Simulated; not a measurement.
K₃Nb₃B₂O₁₂ — ⁴¹K nuclear quadrupole resonance

Cell: a structure deposited in the COD, its atoms then relaxed with PBE in this cell.

```cif
data_K3Nb3B2O12
_symmetry_space_group_name_H-M 'P-62m'
_symmetry_Int_Tables_number 189
_cell_length_a 8.7790
_cell_length_b 8.7790
_cell_length_c 3.9830
_cell_angle_alpha 90.000
_cell_angle_beta 90.000
_cell_angle_gamma 120.000
loop_
_atom_site_label
_atom_site_type_symbol
_atom_site_symmetry_multiplicity
_atom_site_Wyckoff_symbol
_atom_site_fract_x
_atom_site_fract_y
_atom_site_fract_z
K K 3 g 0.4029 0.0000 0.5000
Nb Nb 3 f 0.7531 0.0000 0.0000
B B 2 c 0.6667 0.3333 0.0000
O9 O 6 j 0.5039 0.3179 0.0000
O15 O 3 g 0.7392 0.0000 0.5000
O18 O 3 f 0.1809 0.0000 0.0000
```

One atom of each set is listed.

Computed with an electronic-structure code: DFT, PBE, plane waves and PAW, scalar-relativistic, 420 eV cutoff, Γ-centred 3×3×5 k-points, Fermi–Dirac smearing 0.02 eV.

⁴¹K: I = 3/2, Q = 73.40 mb (year-2017 value). Static lattice, zero field.

(1) Predict the zero-field ⁴¹K lines of each site.

(2) And for ³⁹K (I = 3/2, Q = 60.30 mb) on K?

Answers

(1) For I = 3/2 there is one line, ν = (|C_Q|/2)(1 + η²/3)^½.

```
site  atoms  V_zz (10²¹ V/m²)  C_Q (MHz)     η  line frequencies (MHz)
   K      3              1.92       3.40  0.44                    1.75
```

(2) C_Q scales with Q to 2.80 MHz, with lines at 1.44 MHz.

At this cell the principal stresses reach 5 GPa in size with PBE, which can matter for small gradients.

A run of the calculation behind this (20 atoms in its input) needed 76 s on one thread of Intel Xeon Platinum 8488C (Sapphire Rapids). Launch command: `dft run input.yaml --threads 1 --pin off --max-ram 2560MiB --backend cpu --events-out ev --progress --plain --runs-dir out`. The host was shared, and the program was a development build.
